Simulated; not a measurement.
Relaxing AlGaN2

Level of theory: DFT LDA, scalar-relativistic, plane waves, PAW. Settings: 420 eV cutoff, 12×12×6 k-mesh, Gaussian smearing of 0.02 eV, no spin polarisation.

What was changed: relaxed at -3 GPa.

Command:

```bash
dft run input.yaml --threads 1 --pin off --max-ram 2560MiB --backend cpu --events-out ev --progress --plain --runs-dir out
```

Input:

```yaml
crystal:
  lattice:
    - [3.1489487346, 0.0, 0.0]
    - [-1.5744743673, 2.7270695994, 0.0]
    - [0.0, 0.0, 5.0999458022]
  atoms:
    - { symbol: Al, position: [0.0, 0.0, 0.9995151811] }
    - { symbol: Ga, position: [0.6666666667, 0.3333333333, 0.4972036879] }
    - { symbol: "N", position: [0.6666666667, 0.3333333333, 0.1128430026] }
    - { symbol: "N", position: [0.0, 0.0, 0.6268381384] }
basis:
  ecutwfc: 420
kpoints:
  mp_grid: { grid: [12, 12, 6] }
hamiltonian:
  xc: lda
scf:
  occupations: { method: gaussian, width: 0.02 }
output:
  forces: true
  stress: true
  eigenvalues: true
relax:
  adjacent_minimum: "off"
  f_tol: 0.008
  max_steps: 50
  cell: { stress_tol: 0.08, p_target: -3.0 }
```

F is the free energy. Steps run on the plane waves of an earlier cell, but the last one, and at times one on the way, on a freshly chosen basis, so a repeated geometry can differ a little in energy. The relaxation lowers the enthalpy F + PV at the target pressure, so F itself can rise.

Steps:

```tsv
step	F − F(1) (eV)	largest force component (eV/Å)	V (Å³/atom)	P (GPa)
1	0.0000	0.017	10.949	-5.53
2	-0.0107	0.008	10.871	-4.15
3	-0.0175	0.002	10.807	-2.98
4	-0.0153	0.002	10.807	-3.05
```

Relaxed structure:

```cif
data_structure
_symmetry_space_group_name_H-M 'P 1'
_symmetry_Int_Tables_number 1
_cell_length_a 3.1348
_cell_length_b 3.1348
_cell_length_c 5.0793
_cell_angle_alpha 90.000
_cell_angle_beta 90.000
_cell_angle_gamma 120.000
_cell_volume 43.23
loop_
_atom_site_label
_atom_site_type_symbol
_atom_site_fract_x
_atom_site_fract_y
_atom_site_fract_z
_atom_site_occupancy
Al1 Al 0.00000 0.00000 0.99942 1
Ga1 Ga 0.66667 0.33333 0.49721 1
N1 N 0.66667 0.33333 0.11294 1
N2 N 0.00000 0.00000 0.62682 1
```

Symmetry: P3m1, No. 156, trigonal system. Conventional cell: a = 3.135 Å, b = 3.135 Å, c = 5.079 Å, α = 90.00°, β = 90.00°, γ = 120.00°. Al (site symmetry 3m) has 4 N at 1.89 to 1.90 Å as nearest neighbours. Ga (site symmetry 3m) has 4 N at 1.93 to 1.95 Å as nearest neighbours. N (site symmetry 3m) has 3 Al at 1.90 Å and 1 Ga at 1.95 Å as nearest neighbours. N (site symmetry 3m) is surrounded by 1 Al at 1.89 Å and 3 Ga at 1.93 Å.

The run converged. The run took 16 s on 1 thread of Intel(R) Xeon(R) 6975P-C (Granite Rapids), on a shared host, peak memory 0.44 GiB.